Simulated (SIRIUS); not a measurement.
The system is Ac.

```
CELL_PARAMETERS angstrom
0.00000 2.65550 2.65550
2.65550 0.00000 2.65550
2.65550 2.65550 0.00000
ATOMIC_POSITIONS crystal
Ac 0.00000 0.00000 0.00000
```

| Property | Result |
| --- | --- |
| Program | SIRIUS 7.12.0 |
| Task | single point |
| Functional | PBE |
| Potentials or basis | all-electron FP-LAPW |
| Cutoff | 168 eV |
| Basis | apw+lo standard |
| k mesh | 9 × 9 × 9 |
| Occupations | fermi-dirac, width 0.05 eV |
| Spin | no spin polarisation |

On this cell: band gap on the k mesh none (metal or under the smearing width).

The same run follows on a disturbed copy (cell strained at random):

```
Ac
1.0
    -0.04606    2.66445    2.78222
     2.51965   -0.00122    2.73737
     2.53683    2.63678   -0.01839
Ac
1
Direct
  0.98796 0.00686 0.99481
```

Problem. What changes?

Solution. The energy (extrapolated to zero smearing) moves by +16.6 meV/atom; band gap on the k mesh none (metal or under the smearing width).

Caveats: spin-orbit coupling is left out, which moves the levels of the heavy elements.

Of two timed runs behind this (PBE single point), the shorter took 60 s of wall time and the longer 2.9 min, on one thread of Arm Neoverse V1. The hosts were shared with other jobs.
